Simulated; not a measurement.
Input, command and steps of a relaxation.

```yaml
crystal:
  lattice:
    - [3.3305981771, 0.0, 0.0]
    - [-1.6652990885, 2.8843826312, 0.0]
    - [0.0, 0.0, 10.8919]
  atoms:
    - { symbol: Na, position: [0.3333333333, 0.6666666667, 0.2466] }
    - { symbol: Na, position: [0.6666666667, 0.3333333333, 0.7466] }
    - { symbol: Sn, position: [0.0, 0.0, 4.0e-05] }
    - { symbol: Sn, position: [0.0, 0.0, 0.50004] }
    - { symbol: "N", position: [0.6666666667, 0.3333333333, 0.098] }
    - { symbol: "N", position: [0.3333333333, 0.6666666667, 0.598] }
basis:
  ecutwfc: 420
kpoints:
  mp_grid: { grid: [9, 9, 4] }
hamiltonian:
  xc: pbe
scf:
  occupations: { method: gaussian, width: 0.02 }
output:
  forces: true
  stress: true
  eigenvalues: true
relax:
  adjacent_minimum: "off"
  f_tol: 0.005
  max_steps: 80
  cell: { stress_tol: 0.05 }
```

```bash
dft run input.yaml --threads 1 --pin off --max-ram 2560MiB --backend cpu --events-out ev --progress --plain --runs-dir out
```

Level of theory: DFT PBE, scalar-relativistic, plane waves, PAW.

Of 10 frames 9 are shown, positions in Å and forces in eV/Å; the SCF threshold varies from step to step. Steps run on the plane waves of an earlier cell, with a Pulay correction in the pressure. The basis is chosen afresh for the last frame, the zero of the energies, and at times for earlier ones too; energy and pressure step there, also at an unchanged geometry. The mark taken_back stands on steps that the optimiser undid.

```xyz
6
Lattice="3.3306 0.0000 0.0000 -1.6653 2.8844 0.0000 0.0000 0.0000 10.8919" Properties=species:S:1:pos:R:3:forces:R:3 pbc="T T T" step=1 free_energy_over_end_meV_per_atom=4.38 pressure_GPa=2.26
Na    0.0000    1.9229    2.6859    0.0000    0.0000   -0.0416
Na    1.6653    0.9615    8.1319    0.0000    0.0000   -0.0416
Sn    0.0000    0.0000    0.0004    0.0000    0.0000   -0.1984
Sn    0.0000    0.0000    5.4464    0.0000    0.0000   -0.1984
N     1.6653    0.9615    1.0674    0.0000    0.0000    0.2399
N     0.0000    1.9229    6.5134    0.0000    0.0000    0.2399
6
Lattice="3.3962 0.0000 0.0000 -1.6981 2.9412 0.0000 0.0000 0.0000 11.2447" Properties=species:S:1:pos:R:3:forces:R:3 pbc="T T T" step=2 free_energy_over_end_meV_per_atom=12.15 pressure_GPa=-0.56 taken_back
Na    0.0000    1.9608    2.6881    0.0000    0.0000    0.2490
Na    1.6981    0.9804    8.3105    0.0000    0.0000    0.2490
Sn    0.0000    0.0000    0.0714    0.0000    0.0000   -0.6395
Sn    0.0000    0.0000    5.6938    0.0000    0.0000   -0.6395
N     1.6981    0.9804    1.1158    0.0000    0.0000    0.3904
N     0.0000    1.9608    6.7382    0.0000    0.0000    0.3904
6
Lattice="3.3682 0.0000 0.0000 -1.6841 2.9169 0.0000 0.0000 0.0000 11.0023" Properties=species:S:1:pos:R:3:forces:R:3 pbc="T T T" step=3 free_energy_over_end_meV_per_atom=1.29 pressure_GPa=0.19
Na    0.0000    1.9446    2.6896    0.0000    0.0000    0.0200
Na    1.6841    0.9723    8.1907    0.0000    0.0000    0.0200
Sn    0.0000    0.0000    0.0161    0.0000    0.0000   -0.1551
Sn    0.0000    0.0000    5.5173    0.0000    0.0000   -0.1551
N     1.6841    0.9723    1.0861    0.0000    0.0000    0.1352
N     0.0000    1.9446    6.5873    0.0000    0.0000    0.1352
6
Lattice="3.3686 0.0000 0.0000 -1.6843 2.9173 0.0000 0.0000 0.0000 10.9985" Properties=species:S:1:pos:R:3:forces:R:3 pbc="T T T" step=4 free_energy_over_end_meV_per_atom=1.08 pressure_GPa=0.05
Na    0.0000    1.9448    2.6919    0.0000    0.0000   -0.0046
Na    1.6843    0.9724    8.1911    0.0000    0.0000   -0.0046
Sn    0.0000    0.0000    0.0118    0.0000    0.0000   -0.0776
Sn    0.0000    0.0000    5.5111    0.0000    0.0000   -0.0776
N     1.6843    0.9724    1.0869    0.0000    0.0000    0.0822
N     0.0000    1.9448    6.5861    0.0000    0.0000    0.0822
6
Lattice="3.3666 0.0000 0.0000 -1.6833 2.9156 0.0000 0.0000 0.0000 11.0037" Properties=species:S:1:pos:R:3:forces:R:3 pbc="T T T" step=5 free_energy_over_end_meV_per_atom=0.95 pressure_GPa=0.05
Na    0.0000    1.9437    2.6894    0.0000    0.0000    0.0040
Na    1.6833    0.9719    8.1912    0.0000    0.0000    0.0040
Sn    0.0000    0.0000    0.0111    0.0000    0.0000   -0.0370
Sn    0.0000    0.0000    5.5129    0.0000    0.0000   -0.0370
N     1.6833    0.9719    1.0918    0.0000    0.0000    0.0330
N     0.0000    1.9437    6.5937    0.0000    0.0000    0.0330
6
Lattice="3.3658 0.0000 0.0000 -1.6829 2.9149 0.0000 0.0000 0.0000 11.0158" Properties=species:S:1:pos:R:3:forces:R:3 pbc="T T T" step=6 free_energy_over_end_meV_per_atom=0.96 pressure_GPa=-0.07
Na    0.0000    1.9432    2.6935    0.0000    0.0000   -0.0129
Na    1.6829    0.9716    8.2014    0.0000    0.0000   -0.0129
Sn    0.0000    0.0000    0.0086    0.0000    0.0000    0.0244
Sn    0.0000    0.0000    5.5166    0.0000    0.0000    0.0244
N     1.6829    0.9716    1.0944    0.0000    0.0000   -0.0115
N     0.0000    1.9432    6.6023    0.0000    0.0000   -0.0115
6
Lattice="3.3658 0.0000 0.0000 -1.6829 2.9148 0.0000 0.0000 0.0000 11.0090" Properties=species:S:1:pos:R:3:forces:R:3 pbc="T T T" step=7 free_energy_over_end_meV_per_atom=0.93 pressure_GPa=0.00
Na    0.0000    1.9432    2.6900    0.0000    0.0000   -0.0001
Na    1.6829    0.9716    8.1945    0.0000    0.0000   -0.0001
Sn    0.0000    0.0000    0.0098    0.0000    0.0000   -0.0002
Sn    0.0000    0.0000    5.5143    0.0000    0.0000   -0.0002
N     1.6829    0.9716    1.0943    0.0000    0.0000    0.0002
N     0.0000    1.9432    6.5987    0.0000    0.0000    0.0002
6
Lattice="3.3658 0.0000 0.0000 -1.6829 2.9148 0.0000 0.0000 0.0000 11.0090" Properties=species:S:1:pos:R:3:forces:R:3 pbc="T T T" step=8 free_energy_over_end_meV_per_atom=0.00 pressure_GPa=0.06
Na    0.0000    1.9432    2.6900    0.0000    0.0000   -0.0002
Na    1.6829    0.9716    8.1945    0.0000    0.0000   -0.0002
Sn    0.0000    0.0000    0.0098    0.0000    0.0000    0.0006
Sn    0.0000    0.0000    5.5143    0.0000    0.0000    0.0006
N     1.6829    0.9716    1.0943    0.0000    0.0000   -0.0004
N     0.0000    1.9432    6.5987    0.0000    0.0000   -0.0004
6
Lattice="3.3665 0.0000 0.0000 -1.6833 2.9155 0.0000 0.0000 0.0000 11.0154" Properties=species:S:1:pos:R:3:forces:R:3 pbc="T T T" step=10 free_energy_over_end_meV_per_atom=0.00 pressure_GPa=0.01
Na    0.0000    1.9437    2.6913    0.0000    0.0000   -0.0004
Na    1.6833    0.9718    8.1990    0.0000    0.0000   -0.0004
Sn    0.0000    0.0000    0.0104    0.0000    0.0000   -0.0001
Sn    0.0000    0.0000    5.5181    0.0000    0.0000   -0.0001
N     1.6833    0.9718    1.0947    0.0000    0.0000    0.0005
N     0.0000    1.9437    6.6024    0.0000    0.0000    0.0005
```

The run took 100 s on 1 thread of Arm Neoverse V2, on a shared host, peak memory 0.4 GiB.